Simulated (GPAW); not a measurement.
NiO:

```
CELL_PARAMETERS angstrom
0.00000 2.08590 2.08590
2.08590 0.00000 2.08590
2.08590 2.08590 0.00000
ATOMIC_POSITIONS crystal
Ni 0.00000 0.00000 0.00000
O 0.50000 0.50000 0.50000
```

- Program: GPAW 26.7.0
- Task: relaxation of cell and atoms
- Functional: PBEsol
- Dispersion: D3(BJ)+ATM
- Potentials or basis: PAW data sets generated in the run's folder for this functional
- Cutoff: 800 eV
- Basis: pw
- k mesh: 9 × 9 × 9
- Occupations: fermi-dirac, width 0.05 eV
- Spin: collinear spin, ferromagnetic start
- Starting moments: [1.0, 0.0] μB

At the start: pressure -6.5 GPa; volume 9.08 Å³/atom.

**Question.** How do energy, volume and symmetry change on relaxing?

**Answer.** Over 4 steps the energy falls by 6.0 meV/atom and the volume is 8.81 Å³/atom (-3.0 %); space group Fm-3m (No. 225, to 0.05 Å); moment 1.07 μB per cell.

The path:
```tsv
step	energy change (eV)	largest force (eV/Å)	pressure (GPa)	volume (Å³)
1	0.0000	0.0000	-6.48	18.15
2	-0.0055	0.0000	-5.04	18.01
3	-0.0118	0.0000	1.01	17.54
4	-0.0121	0.0000	-0.01	17.61
```

Final structure:
```yaml
crystal:
  lattice:
    - [0.00000, 2.06503, 2.06503]
    - [2.06503, 0.00000, 2.06503]
    - [2.06503, 2.06503, 0.00000]
  atoms:
    - { symbol: Ni, position: [0.00000, 0.00000, 0.00000] }
    - { symbol: O, position: [0.50000, 0.50000, 0.50000] }
```

Caveat: each step starts from the last one's moments, so a moment once lost doesn't come back; the stock nickel data set gives pressures a few GPa off other programs; the real-space grid changes only in steps as the cell moves; a cell with one magnetic atom can't hold antiferromagnetic order, which such compounds often take; pairwise dispersion overbinds metals, which lowers pressure and volume.

Run time: the GPAW run behind this (2 atoms in its input) took 1.8 min on one thread of Arm Neoverse V2. The host was shared, so the time is rough.
